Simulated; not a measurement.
# C: rattled cells

The task, for C: compute energies and forces of randomly disturbed cells.

The COD entry's cell or inner coordinates are ideal or old and differ from later refinements, so a difference from it is no clean test against experiment.

Program: an electronic-structure code. Level of theory: DFT PBE+D3(BJ), scalar-relativistic, plane waves, PAW. These are calculated values, not measurements.

2 further runs of the same task are left out: 2 set aside as unsound or not needed.

## Step 1: The system as given

The structure is hexagonal, space group P6_3/mmc (No. 194). Conventional cell: a = 2.465 Å, b = 2.465 Å, c = 6.738 Å, α = 90.00°, β = 90.00°, γ = 120.00°. C (site symmetry -6m2) is surrounded by 3 C at 1.42 Å.

Coordinates:

```cif
data_structure
_symmetry_space_group_name_H-M 'P 1'
_symmetry_Int_Tables_number 1
_cell_length_a 2.4650
_cell_length_b 2.4650
_cell_length_c 6.7384
_cell_angle_alpha 90.000
_cell_angle_beta 90.000
_cell_angle_gamma 120.000
_cell_volume 35.46
loop_
_atom_site_label
_atom_site_type_symbol
_atom_site_fract_x
_atom_site_fract_y
_atom_site_fract_z
_atom_site_occupancy
C1 C 0.00000 0.00000 0.00250 1
C2 C 0.00000 0.00000 0.50250 1
C3 C 0.33333 0.66667 0.00250 1
C4 C 0.66667 0.33333 0.50250 1
```

It is the result of an earlier relaxation at this level (volume 8.86 Å³/atom; gap on the mesh: none (metal)).

## Step 2: The reference cell

Reference values: F = -1004.3405 eV; pressure -0.01 GPa; largest force 0.000 eV/Å; gap on the mesh none (metal). It was computed beforehand with the settings of the runs below.

## Step 3: The scan: rattled cells

All atoms are moved at random with no net shift, in some cells together with a random strain.

## Step 4: Point rms move = 0.194 Å

Contents of input.yaml:

```yaml
crystal:
  lattice:
    - [2.4649796655, 0.0, 0.0]
    - [-1.2324898327, 2.1347350101, 0.0]
    - [0.0, 0.0, 6.7384326307]
  atoms:
    - { symbol: C, position: [0.0765815153, 0.0210805149, 0.0182389718] }
    - { symbol: C, position: [0.0068040081, 0.0732087284, 0.5132206934] }
    - { symbol: C, position: [0.2394175398, 0.5965871361, -0.0218769531] }
    - { symbol: C, position: [0.6771969369, 0.3091236206, 0.500417288] }
basis:
  ecutwfc: 420
kpoints:
  mp_grid: { grid: [24, 24, 8] }
hamiltonian:
  xc: pbe
  dispersion: d3bj
scf:
  occupations: { method: gaussian, width: 0.15 }
output:
  forces: true
  stress: true
  eigenvalues: true
```

Command:

```console
> dft run input.yaml --threads 2 --pin off --max-ram 5120MiB --backend cpu --events-out ev --progress --plain --runs-dir out
```

## Step 5: Point rms move = 0.093 Å

Contents of input.yaml:

```yaml
crystal:
  lattice:
    - [2.3554567274, 0.0512171176, -0.1611676052]
    - [-1.1333730387, 2.3397232218, 0.2215835625]
    - [-0.4405785027, 0.4450750929, 6.3301109236]
  atoms:
    - { symbol: C, position: [0.0139822779, 0.0260592884, 0.01663161] }
    - { symbol: C, position: [0.0089613224, 0.0355761067, 0.4970121589] }
    - { symbol: C, position: [0.312039353, 0.6401958559, -0.0072633657] }
    - { symbol: C, position: [0.6650170466, 0.2981687489, 0.5036195967] }
basis:
  ecutwfc: 420
kpoints:
  mp_grid: { grid: [24, 24, 8] }
hamiltonian:
  xc: pbe
  dispersion: d3bj
scf:
  occupations: { method: gaussian, width: 0.15 }
output:
  forces: true
  stress: true
  eigenvalues: true
```

(Steps that only read results are left out.)

Q: Predict the outcome of this session.

**Answer**, as computed:

```
      quantity                                      value
costliest cell  1019.9 meV/atom at an rms move of 0.194 Å
```

The cost runs from 626.2 to 1019.9 meV/atom. Energy over the square of the rms move lies between 27.0 and 71.8 eV/Å² per atom; a harmonic solid under isotropic random moves would keep it roughly constant, while strain and close contacts change it.

Cost: 3 of the runs behind this (PBE+D3(BJ) single point; inputs of 4 atoms) took 5.1 to 64 s of wall time each, on 2 threads of Intel Xeon Platinum 8175M (Skylake/Cascade Lake). The hosts were shared with other jobs. The program was a development build.
